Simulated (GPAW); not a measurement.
# TePb (Pm-3m) in GPAW: a series of runs

Aim: see how the results for TePb move with the level of theory and the settings. Levels: revPBE, BLYP. Tasks: relaxation of cell and atoms.

Everything below comes from runs of GPAW 26.7.0. Logs are shortened: lines on timing, memory, paths and dates and some standing lists are left out, and cuts for length are marked. The log counts tension as positive stress, the text compression.

## 1. The structure

The structure is cubic, space group Pm-3m (No. 221). Conventional cell: a = 4.002 Å, b = 4.002 Å, c = 4.002 Å, α = 90.00°, β = 90.00°, γ = 90.00°. Around Pb (site symmetry m-3m) lie 8 Te at 3.47 Å. Te (site symmetry m-3m) has 8 Pb at 3.47 Å as nearest neighbours.

Measurements of this composition are mostly on another form, of space group No. 225.

## 2. Relaxation of cell and atoms, revPBE, target pressure 10 GPa, at which the enthalpy is minimised

The input, run.py:

```python
from ase.filters import FrechetCellFilter
from ase.io import read, write
from ase.optimize import LBFGS
from ase.units import GPa
from gpaw import GPAW, PW

atoms = read('TePb.xyz')

calc = GPAW(mode=PW(600),
            xc='revPBE',
            kpts={'size': (7, 7, 7), 'gamma': True},
            occupations={'name': 'fermi-dirac', 'width': 0.05},
            nbands=19,
            convergence={'density': 1e-05, 'forces': 0.0001},
            maxiter=150,
            txt='gpaw.txt')
atoms.calc = calc
opt = LBFGS(FrechetCellFilter(atoms, scalar_pressure=10 * GPa), trajectory='relax.traj', logfile='-')
done = opt.run(fmax=0.01, steps=40)
calc.write('gs.gpw')
write('result.traj', atoms)
print('Converged:', done)
print('Cell:', atoms.cell.cellpar().round(4))
print('Volume:', round(atoms.get_volume(), 4))
print(atoms.get_scaled_positions().round(5))
```

The input, TePb.xyz:

```xyz
2
Lattice="4.0022870000 0.0000000000 0.0000000000 0.0000000000 4.0022870000 0.0000000000 0.0000000000 0.0000000000 4.0022870000" Properties=species:S:1:pos:R:3 pbc="T T T"
Pb     0.0000000000      0.0000000000      0.0000000000
Te     2.0011435000      2.0011435000      2.0011435000
```

Potentials or basis: the program's PAW data sets (release 1.2.1) made for this functional, pw.

Started as:

```console
$ OMP_NUM_THREADS=1 python run.py
```

gpaw.txt:

```text
__  _  _
 | _ |_)|_||  |
 |__||  | ||/\| - 26.7.0

Input parameters:
  mode=PW(ecut=600.0),
  convergence={'density': 1e-05, 'forces': 0.0001},
  kpts=MonkhorstPack(size=(7, 7, 7), gamma=True),
  maxiter=150,
  nbands=19,
  occupations=Occupations(name='fermi-dirac', width=0.05),
  xc=XC(name='revPBE')

Diagonalizing LCAO Hamiltonian
Converting LCAO to pw mode
   .---------.
  /|         |
 * |         |
 | |         |
 | |   Te    |
 | .---------.
 |/         /
 Pb--------*

Atoms  # Å, Bohr magnetons
|   | symbol |        x |        y |        z |    initial magnetic moments |
|---|--------|----------|----------|----------|-----------------------------|
| 0 |     Pb | 0.000000 | 0.000000 | 0.000000 | ( 0.0000,  0.0000,  0.0000) |
| 1 |     Te | 2.001143 | 2.001143 | 2.001143 | ( 0.0000,  0.0000,  0.0000) |

Unit cell  # Å
| periodic |        x |        y |        z |  lengths |    angles |
|----------|----------|----------|----------|----------|-----------|
|      yes | 4.002287 | 0.000000 | 0.000000 | 4.002287 | 90.000000 |
|      yes | 0.000000 | 4.002287 | 0.000000 | 4.002287 | 90.000000 |
|      yes | 0.000000 | 0.000000 | 4.002287 | 4.002287 | 90.000000 |

Number of symmetries: 48
Symmetry operations  # r_c * U_cc + t_c -> r_c
|    | kind |            matrix            |
|----|------|------------------------------|
|  0 |  E   |  1, 0, 0,  0, 1, 0,  0, 0, 1 |
|  1 |  σ   |  1, 0, 0,  0, 1, 0,  0, 0,-1 |
|  2 |  σ   |  1, 0, 0,  0, 0, 1,  0, 1, 0 |
|  3 |  C4  |  1, 0, 0,  0, 0, 1,  0,-1, 0 |
|  4 |  C4  |  1, 0, 0,  0, 0,-1,  0, 1, 0 |
|  5 |  σ   |  1, 0, 0,  0, 0,-1,  0,-1, 0 |
|  6 |  σ   |  1, 0, 0,  0,-1, 0,  0, 0, 1 |
|  7 |  C2  |  1, 0, 0,  0,-1, 0,  0, 0,-1 |
|  8 |  σ   |  0, 1, 0,  1, 0, 0,  0, 0, 1 |
[... 232 lines left out ...]
Stress tensor  # eV/Ang^3
|         x |         y |         z |
|-----------|-----------|-----------|
| -0.005321 |  0.000000 |  0.000000 |
|  0.000000 | -0.005321 |  0.000000 |
|  0.000000 |  0.000000 | -0.005321 |

Forces  # eV/Ang
|        x |        y |        z |
|----------|----------|----------|
| -0.00000 | -0.00000 |  0.00000 |  # Pb   0
|  0.00000 |  0.00000 | -0.00000 |  # Te   1

Interpolating wave functions to new cell

              Te

       Pb

Atoms  # Å, Bohr magnetons
|   | symbol |         x |         y |        z |    initial magnetic moments |
|---|--------|-----------|-----------|----------|-----------------------------|
| 0 |     Pb | -0.000000 | -0.000000 | 0.000000 | ( 0.0000,  0.0000,  0.0000) |
| 1 |     Te |  1.975154 |  1.975154 | 1.975154 | ( 0.0000,  0.0000,  0.0000) |

Unit cell  # Å
| periodic |         x |         y |        z |  lengths |    angles |
|----------|-----------|-----------|----------|----------|-----------|
|      yes |  3.950308 | -0.000000 | 0.000000 | 3.950308 | 90.000000 |
|      yes | -0.000000 |  3.950308 | 0.000000 | 3.950308 | 90.000000 |
|      yes |  0.000000 |  0.000000 | 3.950308 | 3.950308 | 90.000000 |

Number of symmetries: 48
Symmetry operations  # r_c * U_cc + t_c -> r_c
|    | kind |            matrix            |
|----|------|------------------------------|
|  0 |  E   |  1, 0, 0,  0, 1, 0,  0, 0, 1 |
|  1 |  σ   |  1, 0, 0,  0, 1, 0,  0, 0,-1 |
|  2 |  σ   |  1, 0, 0,  0, 0, 1,  0, 1, 0 |
|  3 |  C4  |  1, 0, 0,  0, 0, 1,  0,-1, 0 |
|  4 |  C4  |  1, 0, 0,  0, 0,-1,  0, 1, 0 |
|  5 |  σ   |  1, 0, 0,  0, 0,-1,  0,-1, 0 |
|  6 |  σ   |  1, 0, 0,  0,-1, 0,  0, 0, 1 |
|  7 |  C2  |  1, 0, 0,  0,-1, 0,  0, 0,-1 |
|  8 |  σ   |  0, 1, 0,  1, 0, 0,  0, 0, 1 |
[... 231 lines left out ...]
Stress tensor  # eV/Ang^3
|         x |         y |         z |
|-----------|-----------|-----------|
| -0.016025 | -0.000000 |  0.000000 |
| -0.000000 | -0.016025 |  0.000000 |
|  0.000000 |  0.000000 | -0.016025 |

Forces  # eV/Ang
|        x |        y |        z |
|----------|----------|----------|
| -0.00000 | -0.00000 |  0.00000 |  # Pb   0
| -0.00000 | -0.00000 | -0.00000 |  # Te   1

Interpolating wave functions to new cell

             Te

       Pb

Atoms  # Å, Bohr magnetons
|   | symbol |         x |         y |        z |    initial magnetic moments |
|---|--------|-----------|-----------|----------|-----------------------------|
| 0 |     Pb | -0.000000 | -0.000000 | 0.000000 | ( 0.0000,  0.0000,  0.0000) |
| 1 |     Te |  1.885042 |  1.885042 | 1.885042 | ( 0.0000,  0.0000,  0.0000) |

Unit cell  # Å
| periodic |         x |        y |        z |  lengths |    angles |
|----------|-----------|----------|----------|----------|-----------|
|      yes |  3.770083 | 0.000000 | 0.000000 | 3.770083 | 90.000000 |
|      yes | -0.000000 | 3.770083 | 0.000000 | 3.770083 | 90.000000 |
|      yes |  0.000000 | 0.000000 | 3.770083 | 3.770083 | 90.000000 |

Number of symmetries: 48
Symmetry operations  # r_c * U_cc + t_c -> r_c
|    | kind |            matrix            |
|----|------|------------------------------|
|  0 |  E   |  1, 0, 0,  0, 1, 0,  0, 0, 1 |
|  1 |  σ   |  1, 0, 0,  0, 1, 0,  0, 0,-1 |
|  2 |  σ   |  1, 0, 0,  0, 0, 1,  0, 1, 0 |
|  3 |  C4  |  1, 0, 0,  0, 0, 1,  0,-1, 0 |
|  4 |  C4  |  1, 0, 0,  0, 0,-1,  0, 1, 0 |
|  5 |  σ   |  1, 0, 0,  0, 0,-1,  0,-1, 0 |
|  6 |  σ   |  1, 0, 0,  0,-1, 0,  0, 0, 1 |
|  7 |  C2  |  1, 0, 0,  0,-1, 0,  0, 0,-1 |
|  8 |  σ   |  0, 1, 0,  1, 0, 0,  0, 0, 1 |
[... 233 lines left out ...]
Stress tensor  # eV/Ang^3
|         x |         y |         z |
|-----------|-----------|-----------|
| -0.065541 |  0.000000 |  0.000000 |
|  0.000000 | -0.065541 |  0.000000 |
|  0.000000 |  0.000000 | -0.065541 |

Forces  # eV/Ang
|       x |        y |       z |
|---------|----------|---------|
| 0.00000 |  0.00000 | 0.00000 |  # Pb   0
| 0.00000 | -0.00000 | 0.00000 |  # Te   1

Interpolating wave functions to new cell

             Te

       Pb

Atoms  # Å, Bohr magnetons
|   | symbol |         x |         y |        z |    initial magnetic moments |
|---|--------|-----------|-----------|----------|-----------------------------|
| 0 |     Pb | -0.000000 | -0.000000 | 0.000000 | ( 0.0000,  0.0000,  0.0000) |
| 1 |     Te |  1.889919 |  1.889919 | 1.889919 | ( 0.0000,  0.0000,  0.0000) |

Unit cell  # Å
| periodic |         x |        y |        z |  lengths |    angles |
|----------|-----------|----------|----------|----------|-----------|
|      yes |  3.779838 | 0.000000 | 0.000000 | 3.779838 | 90.000000 |
|      yes | -0.000000 | 3.779838 | 0.000000 | 3.779838 | 90.000000 |
|      yes |  0.000000 | 0.000000 | 3.779838 | 3.779838 | 90.000000 |

Number of symmetries: 48
Symmetry operations  # r_c * U_cc + t_c -> r_c
|    | kind |            matrix            |
|----|------|------------------------------|
|  0 |  E   |  1, 0, 0,  0, 1, 0,  0, 0, 1 |
|  1 |  σ   |  1, 0, 0,  0, 1, 0,  0, 0,-1 |
|  2 |  σ   |  1, 0, 0,  0, 0, 1,  0, 1, 0 |
|  3 |  C4  |  1, 0, 0,  0, 0, 1,  0,-1, 0 |
|  4 |  C4  |  1, 0, 0,  0, 0,-1,  0, 1, 0 |
|  5 |  σ   |  1, 0, 0,  0, 0,-1,  0,-1, 0 |
|  6 |  σ   |  1, 0, 0,  0,-1, 0,  0, 0, 1 |
|  7 |  C2  |  1, 0, 0,  0,-1, 0,  0, 0,-1 |
|  8 |  σ   |  0, 1, 0,  1, 0, 0,  0, 0, 1 |
[... 231 lines left out ...]
Stress tensor  # eV/Ang^3
|         x |         y |         z |
|-----------|-----------|-----------|
| -0.062276 | -0.000000 |  0.000000 |
| -0.000000 | -0.062276 |  0.000000 |
|  0.000000 |  0.000000 | -0.062276 |

Forces  # eV/Ang
|        x |        y |       z |
|----------|----------|---------|
| -0.00000 | -0.00000 | 0.00000 |  # Pb   0
|  0.00000 |  0.00000 | 0.00000 |  # Te   1

# Writing to gs.gpw (mode='')
```

stdout:

```text
Step          Energy          fmax
LBFGS:    0       -2.722601        1.830132
LBFGS:    1       -2.850445        1.429854
LBFGS:    2       -3.039418        0.083762
LBFGS:    3       -3.040058        0.003749
Converged: True
Cell: [ 3.7798  3.7798  3.7798 90.     90.     90.    ]
Volume: 54.0032
[[0.  0.  0. ]
 [0.5 0.5 0.5]]
```

Run time: 94 s. Hardware: 1 thread of Arm Neoverse N1, shared host; peak memory 0.21 GiB.

What came out:

| Quantity | Value |
| --- | --- |
| Free energy | -6.4107 eV |
| Relaxed volume | 27.00 Å³/atom |
| Relaxed cell | a = 3.780 Å, b = 3.780 Å, c = 3.780 Å, α = 90.00°, β = 90.00°, γ = 90.00° |
| Space group after relaxing (to 0.05 Å) | Pm-3m (No. 221) |
| Energy change on relaxing (the enthalpy is what falls) | +158.2 meV/atom |
| Ionic steps | 4 |
| Pressure after relaxing | 10.0 GPa |
| Band gap on the k mesh | none (metal or under the smearing width) |

Step by step:
```tsv
step	energy change (eV)	largest force (eV/Å)	pressure (GPa)	volume (Å³)
1	0.0000	0.0000	0.85	64.11
2	0.0270	0.0000	2.57	61.64
3	0.3427	0.0000	10.50	53.59
4	0.3163	0.0000	9.98	54.00
```

Final structure:
```
CELL_PARAMETERS angstrom
3.77984 0.00000 0.00000
0.00000 3.77984 0.00000
0.00000 0.00000 3.77984
ATOMIC_POSITIONS crystal
Pb 0.00000 0.00000 0.00000
Te 0.50000 0.50000 0.50000
```

Caveat: the real-space grid changes only in steps as the cell moves; the volume moved by over 15 % at a fixed basis, so the end points are rough.

## 3. Relaxation of cell and atoms, BLYP

The input, run.py:

```python
from ase import Atoms
from ase.filters import FrechetCellFilter
from ase.io import write
from ase.optimize import BFGS
from gpaw import GPAW, PW, setup_paths

setup_paths.insert(0, '.')

atoms = Atoms(['Pb', 'Te'],
              cell=[[4.002287, 0.0, 0.0],
                    [0.0, 4.002287, 0.0],
                    [0.0, 0.0, 4.002287]],
              scaled_positions=[[0.0, 0.0, 0.0],
                                [0.5, 0.5, 0.5]],
              pbc=True)

calc = GPAW(mode=PW(600),
            xc='BLYP',
            kpts={'size': (7, 7, 7), 'gamma': True},
            occupations={'name': 'fermi-dirac', 'width': 0.05},
            nbands=19,
            convergence={'density': 1e-05, 'forces': 0.0001},
            eigensolver='davidson',
            maxiter=150,
            txt='gpaw.txt')
atoms.calc = calc
opt = BFGS(FrechetCellFilter(atoms), trajectory='relax.traj', logfile='-')
done = opt.run(fmax=0.01, steps=60)
calc.write('gs.gpw')
write('result.traj', atoms)
print('Converged:', done)
print('Cell:', atoms.cell.cellpar().round(4))
print('Volume:', round(atoms.get_volume(), 4))
print(atoms.get_scaled_positions().round(5))
```

Potentials or basis: PAW data sets generated in the run's folder for this functional, pw.

Started as:

```console
$ gpaw-setup -f BLYP Pb Te
$ OMP_NUM_THREADS=1 python run.py
```

Run time: 94 s. Hardware: 1 thread of Arm Neoverse N1, shared host; peak memory 0.22 GiB.

It converged, with:

```yaml
Free_energy: -6.0405 eV
Relaxed_volume: 34.88 Å³/atom
Relaxed_cell: a = 4.116 Å, b = 4.116 Å, c = 4.116 Å, α = 90.00°, β = 90.00°, γ = 90.00°
Space_group_after_relaxing_to_0.05_Å: Pm-3m (No. 221)
Energy_gained_by_relaxing: 29.6 meV/atom
Ionic_steps: 4
Pressure_after_relaxing: 0.0 GPa
Band_gap_on_the_k_mesh: none (metal or under the smearing width)
```

Step by step:
```
step  energy change (eV)  largest force (eV/Å)  pressure (GPa)  volume (Å³)
   1              0.0000                0.0000            3.48        64.11
   2             -0.0193                0.0000            2.78        65.07
   3             -0.0588                0.0000            0.21        69.36
   4             -0.0591                0.0000            0.02        69.75
```

Final structure:
```
Pb Te
1.0
     4.11638    0.00000    0.00000
     0.00000    4.11638    0.00000
     0.00000    0.00000    4.11638
Pb Te
1 1
Direct
  0.00000 0.00000 0.00000
  0.50000 0.50000 0.50000
```

Levels at points of the mesh, in eV from the Fermi level:
```
           k point  band 8  band 9  band 10  band 11  band 12  band 13
(0.00, 0.00, 0.00)   -1.42   -1.42    -1.42     4.46     4.46     4.48
```

Caveat: the real-space grid changes only in steps as the cell moves. The run has no spin-orbit coupling, so splittings on Pb, Te are missing.
